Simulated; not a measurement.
**SrSi: atoms shaken at random, then relaxed in the fixed cell**

Theory: DFT, LDA, PAW with the program's default frozen-core files, scalar-relativistic.

Command: `dft run input.yaml --threads 1 --pin off --max-ram 3072MiB --backend cpu --events-out ev --progress --plain --runs-dir out` The run took 62 s on 1 thread of Arm Neoverse V1, on a shared host.

```yaml
crystal:
  lattice:
    - [2.415, -5.665, 0.0]
    - [2.415, 5.665, 0.0]
    - [0.0, 0.0, 4.04]
  atoms:
    - { symbol: Sr, position: [0.63592262, 0.35577361, 0.23647807] }
    - { symbol: Sr, position: [0.35769892, 0.64059329, 0.74915456] }
    - { symbol: Si, position: [0.93690129, 0.07490589, 0.26132118] }
    - { symbol: Si, position: [0.06767837, 0.93603356, 0.76752182] }
kpoints:
  mp_grid: { grid: [5, 5, 6] }
scf:
  occupations: { method: fermi_dirac, width: 0.05 }
hamiltonian:
  xc: lda
  pseudopotentials: { kind: paw }
output:
  forces: true
  stress: true
  efg: { contact_densities: true }
  write_density: true
  write_potential: true
  elf: true
  volumetric_format: npy
relax:
  f_tol: 0.01
  max_steps: 80
```

The cell comes from COD entry 1538529, which wasn't checked; take it as a given geometry. The listed cell was then made from it by scaling, straining or moving an atom.

The cutoff is 420 eV; energies and pressures of the walk include the program's estimate of the Pulay term. The PAW files were made with PBE; their cores are remade for this functional.

Each frame lists Cartesian positions (Å) and forces (eV/Å). Free energies count from the first step, -8108.0291 eV.

The walk took 4 evaluations in all; steps that aren't listed are left out.

Step 1: E = 0.0 meV

```
Sr    2.3949   -1.5870    0.9554     0.102   0.158   0.298
Sr    2.4109    1.6026    3.0266     0.064  -0.133   0.070
Si    2.4435   -4.8832    1.0557    -0.107  -0.488  -0.027
Si    2.4240    4.9192    3.1008    -0.059   0.463  -0.341
```

Step 2: E = -48.6 meV

```
Sr    2.4149   -1.5565    1.0371     0.012   0.012  -0.042
Sr    2.4174    1.5786    3.0397     0.011   0.002   0.011
Si    2.4241   -4.9272    1.0174    -0.022  -0.052   0.041
Si    2.4169    4.9568    3.0443    -0.001   0.039  -0.009
```

(1) How does the relaxation end?

## Answers

(1) It converges, with a = 4.830 Å, b = 11.330 Å, c = 4.040 Å, α = 90.00°, β = 90.00°, γ = 90.00° (conventional cell, space group Cmcm). The last solve (at the final positions) gives E = -49.4 meV:
```
Sr    2.4184   -1.5539    1.0246     0.000   0.000   0.000
Sr    2.4182    1.5796    3.0446     0.001   0.000   0.000
Si    2.4184   -4.9336    1.0246     0.000   0.000   0.001
Si    2.4183    4.9594    3.0447     0.000   0.000  -0.001
```
